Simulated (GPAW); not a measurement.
# Equation of state of SiC under RPBE+D3(zero damping)

It takes space group F-43m (No. 216, cubic). The conventional cell has a = 4.358 Å, b = 4.358 Å, c = 4.358 Å, α = 90.00°, β = 90.00°, γ = 90.00°. Si (site symmetry -43m) is surrounded by 4 C at 1.89 Å. Around C (site symmetry -43m) lie 4 Si at 1.89 Å.

The cell was scaled at fixed shape and fractions and run with GPAW, the program's PAW data sets (release 1.2.1) made for this functional, cutoff 800 eV; RPBE+D3(zero damping), k mesh 10 × 10 × 10 on the cell of 2 atoms, fermi-dirac occupations of 0.05 eV, no spin polarisation, no spin-orbit coupling. Energies are those that the program minimises, any entropy of the smearing included.

```csv
V (Å³/atom),energy over the lowest row (meV/atom)
9.7252,46.65
9.9321,24.81
10.1391,?
10.3460,2.14
10.5529,0.00
10.7598,3.26
10.9667,11.35
```

Problem. Fit the third-order Birch-Murnaghan form, give V0, B0 and B′, and predict the energy left open.

Solution. With y = (V0/V)^(2/3), E = E0 + (9 V0 B0/16) [(y - 1)³ B′ + (y - 1)² (6 - 4y)]. Least squares through the rows shown give V0 = 10.5282 Å³/atom, E0 = -0.03 meV, B0 = 213.9 GPa (1 eV/Å³ = 160.218 GPa) and B′ = 4.02, with a largest miss of 0.01 meV. At V = 10.1391 the form with these constants gives 10.19 meV; the run gave 10.21 meV an atom. Measured volume: 10.36 Å³/atom at 297 K (a printed reference work), so the fit lies +1.6 % from it. The runs are for a static lattice.

Run time: the RPBE+D3 equation of state behind this (2 atoms in its input) took 58 s of wall time on one thread of Intel Xeon Platinum 8488C (Sapphire Rapids). The host was shared, so the time is rough.
